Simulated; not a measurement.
Crystal: GdCu2.

```
CELL_PARAMETERS angstrom
-2.15172 3.44116 3.63666
2.15172 -3.44116 3.63666
2.15172 3.44116 -3.63666
ATOMIC_POSITIONS crystal
Gd 0.29336 0.04336 0.25000
Gd 0.70664 0.95664 0.75000
Cu 0.28102 0.33501 0.94601
Cu 0.71898 0.66499 0.05399
Cu 0.11100 0.66499 0.44601
Cu 0.88900 0.33501 0.55399
```

The cell is a database's computed one.

```yaml
Program: an electronic-structure code
Task: single point
Functional: PBEsol
Potentials_or_basis: built-in PAW
Cutoff: "420 eV (not typed: the program's choice for these potentials)"
k_mesh: 7 × 7 × 7
Occupations: fermi-dirac, width 0.05 eV
Spin: collinear spin, ferromagnetic start
Starting_moments: "[7.0, 7.0, 0.6, 0.6, 0.6, 0.6] μB"
```

On this cell: pressure -2.6 GPa; largest force 0.045 eV/Å; net moment 14.33 μB per cell; site moments Gd +6.97; Cu -0.00 μB; band gap on the k mesh none (metal or under the smearing width).

The same run follows on a disturbed copy (atoms moved at random, drawn with an rms of 0.05 Å):

```xyz
6
Lattice="-2.1517 3.4412 3.6367 2.1517 -3.4412 3.6367 2.1517 3.4412 -3.6367" Properties=species:S:1:pos:R:3 pbc="T T T"
Gd   -0.0190    1.7022    0.3351
Gd    2.1648    1.7497    3.2993
Cu    2.1039    3.0912   -1.2124
Cu    0.0307    0.3753    4.8559
Cu    2.1263   -0.4165    1.2113
Cu   -0.0159    3.8515    2.3749
```

Question: What does the disturbed cell give?

Answer: The energy (extrapolated to zero smearing) moves by +5.0 meV/atom; pressure -2.6 GPa; largest force 0.356 eV/Å; net moment 0.00 μB per cell; site moments Gd +6.96, -6.96; Cu +0.00, -0.00 μB; band gap on the k mesh none (metal or under the smearing width).

Forces on the atoms (eV/Å):
```
Gd   0.006  0.139 -0.162
Gd  -0.098 -0.181  0.065
Cu   0.159 -0.072  0.123
Cu  -0.257  0.026 -0.234
Cu  -0.009  0.134 -0.083
Cu   0.199 -0.046  0.291
```

Stress tensor (GPa, compression positive):
```
-2.29  0.03  0.33
 0.03 -2.76  0.25
 0.33  0.25 -2.70
```

Caveats: spin-orbit coupling is left out, which moves the levels of the heavy elements; without U or exact exchange the f levels are misplaced, which can close gaps and shift moments and volumes; the PAW data sets come from PBE, with cores solved anew for the run's functional, which leaves a small shift of forces and pressure; the starting moments weren't kept (some runs).

Time and hardware: one of the runs behind this, the PBEsol single point (6 atoms in its input), needed 72 s of wall time on one thread of Intel Xeon at 2.3 GHz, with a peak memory of 1 GiB. Launch command: `dft run input.yaml --threads 1 --pin off --max-ram 3584MiB --backend cpu --events-out ev --progress --plain --runs-dir out`. The host was shared, so the time is rough. The program was a development build.
